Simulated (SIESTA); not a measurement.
MgTe under changes of volume

One of the cells (26.787 Å³/atom); the others are scaled copies at fixed shape and fractional positions:

```xyz
2
Lattice="0.0000 2.9921 2.9921 2.9921 0.0000 2.9921 2.9921 2.9921 0.0000" Properties=species:S:1:pos:R:3 pbc="T T T"
Te    2.9921    2.9921    2.9921
Mg    0.0000    0.0000    0.0000
```

The cell comes from a database or a generator and needn't be the stable form of this composition.

```yaml
Program: SIESTA 5.4.2
Functional: PBE
Potentials_or_basis: PseudoDojo 0.4 standard (PBE files)
Basis: DZP (energy shift 0.002 Ry)
Grid_cutoff: 800 Ry
Energy_shift: 0.002 Ry
k_mesh: 8 × 8 × 8
Occupations: fermi-dirac, width 0.05 eV
Spin: no spin polarisation
```

| volume (Å³/atom) | energy over the lowest point (meV/atom) | pressure (GPa) | gap on the mesh (eV) |
| --- | --- | --- | --- |
| 24.686 | 54.28 | 6.6 | 0.30 |
| 25.211 | ? | ? | ? |
| 25.736 | 21.00 | 3.8 | 0.30 |
| 26.787 | 3.87 | 1.6 | 0.29 |
| 27.312 | 0.41 | 0.6 | 0.28 |
| 27.837 | 0.00 | -0.3 | 0.27 |

Task: What does the run at 25.211 Å³/atom give?

Result: Energy over the lowest point 35.24 meV/atom; pressure 5.0 GPa; gap on the mesh 0.30 eV.

Worked out: A Birch-Murnaghan fit of order 3 (a polynomial in V^(-2/3)) to the other rows has its minimum at 27.65 Å³/atom with B0 = V·E''(V) = 45 GPa and B' = 4.1. It gives 35.42 meV/atom at 25.211 Å³/atom, against the run's 35.24, and -dE/dV = 5.1 GPa, against 5.0. A straight line through the other rows of the gap, of slope -0.248 eV per unit of ln V, gives 0.30 eV, against the run's 0.30.

Energies are extrapolated to zero smearing.

Caveats: semicore shells carry a single zeta, which can move pressures by several GPa and volumes by a few percent; spin-orbit coupling is left out, which moves the levels of the heavy elements; the basis of atomic orbitals isn't converged, which shifts pressures, moduli and gaps.

A mesh can miss the band edges.

Cost: 6 timed runs behind this (PBE single point; inputs of 2 atoms) took 25 to 28 s of wall time each (median 26 s), on one thread of Arm Neoverse V1. Launch command of the longest: `siesta MgTe.fdf > MgTe.out 2>&1`. The hosts were shared with other jobs, which can slow a run.
